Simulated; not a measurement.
# InP: the change of pressure with volume scale

All results are calculated. Periodic Kohn-Sham DFT of a crystal at fixed atoms, scaled to volume_scale times the given cell; pressure positive in compression, energy less spherical unpolarised free atoms, largest_vzz the field gradient of largest size among the nuclei.

The cell before it is scaled or strained (space group Fm-3m, No. 225):
```
InP
1.0
      0.0000     2.8550     2.8550
      2.8550     0.0000     2.8550
      2.8550     2.8550     0.0000
In P
1 1
Direct
  0.00000 0.00000 0.00000
  0.50000 0.50000 0.50000
```

Settings of every row: method all-electron PAW; functional LDA; relativity scalar; k mesh 11x11x11; filling fermi-dirac; smearing width 0.05 eV; nucleus gaussian.

Atom start moment: 0 on all atoms.

```csv
row,volume scale,V (Å³/atom),pressure (GPa)
1,0.94,21.875,-6.875
2,0.96,22.34,-7.924
3,0.98,22.806,-8.843
4,0.99,23.038,-9.26
5,1,23.271,-9.646
6,1.01,23.504,-10.005
7,1.02,23.737,-10.338
8,1.04,24.202,?
9,1.06,24.667,-11.431
```

Question: what pressure should row 8 give?

Worked fit of pressure. Take u = (V_r/V)^(2/3) − 1 with V_r = 23.154 Å³ an atom, which is twice the finite (Eulerian) strain; such expansions in the strain, on which the Birch-Murnaghan equation of state is built, carry the rest volume and the bulk modulus. The shown rows have u = 0.03861, 0.02415, 0.01015, 0.00335, -0.00335, -0.00995, -0.01644, -0.04132. Least squares give pressure = −9.4547 + 57.649 × u + 237.58 × u² GPa; a straight line predicts inner rows, each left out in turn, worse (root mean square 0.11 against 0.0013 GPa). The rows lie off it by 0.000, 0.000, 0.002, -0.001, -0.001, 0.000, 0.000, 0.000. The withheld row has u = -0.02908, so the fit gives −9.4547 + 57.649 × (-0.02908) + 237.58 × (-0.02908)² = -10.930 GPa.

The calculation gave -10.929 GPa. The fit lies 0.001 GPa (0.022 % of the column's range) below it, one unit of the last digit.

Cost: 9 timed runs behind this (inputs of 2 atoms) needed 4 to 7.9 s of wall time each (median 4.1 s), on one thread of Intel Xeon Platinum 8488C (Sapphire Rapids). Launch command: `dft run input.yaml --threads 1 --pin off --max-ram 3072MiB --backend cpu --events-out ev --progress --plain --runs-dir out`. The hosts were shared, and the program was a development build.
